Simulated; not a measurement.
Crystal: AlIr.

```
Ir Al
1.0
     2.99455    0.00000    0.00000
     0.00000    2.99455    0.00000
     0.00000    0.00000    2.99455
Ir Al
1 1
Direct
  0.50000 0.50000 0.50000
  0.00000 0.00000 0.00000
```

The cell comes from a database or a generator and needn't be the stable form of this composition.

```yaml
Program: an electronic-structure code
Task: relaxation of cell and atoms
Functional: PBEsol0
Potentials_or_basis: built-in PAW
Cutoff: "420 eV (not typed: the program's choice for these potentials)"
k_mesh: 5 × 5 × 5
Occupations: fermi-dirac, width 0.05 eV
Spin: no spin polarisation
```

At the start: volume 13.43 Å³/atom.

Task: Where does the relaxation end?

Result: It ends after 5 steps and the volume is 13.02 Å³/atom (-3.0 %); space group Pm-3m (No. 221, to 0.05 Å).

Step by step:
```csv
step,energy change (eV),largest force (eV/Å),volume (Å³)
1,0.0000,0.0000,26.85
2,-0.0146,0.0000,25.62
3,-0.0204,0.0000,26.07
4,-0.0205,0.0000,26.05
5,-0.0202,0.0000,26.05
```

Final structure:
```
Ir Al
1.0
     2.96424    0.00000    0.00000
     0.00000    2.96424    0.00000
     0.00000    0.00000    2.96424
Ir Al
1 1
Direct
  0.50000 0.50000 0.50000
  0.00000 0.00000 0.00000
```

Caveat: the plane-wave basis is chosen anew once the cell has moved, so the energies of steps on either side of that aren't comparable; the PAW data sets come from PBE, with cores solved anew for the run's functional, which leaves a small shift of forces and pressure.

Time and hardware: the PBEsol0 cell relaxation behind this (2 atoms in its input) took 29 s of wall time on one NVIDIA H100 GPU, with 2 threads of AMD EPYC 7R13 (Zen 3). The host was shared, and the program was a development build.
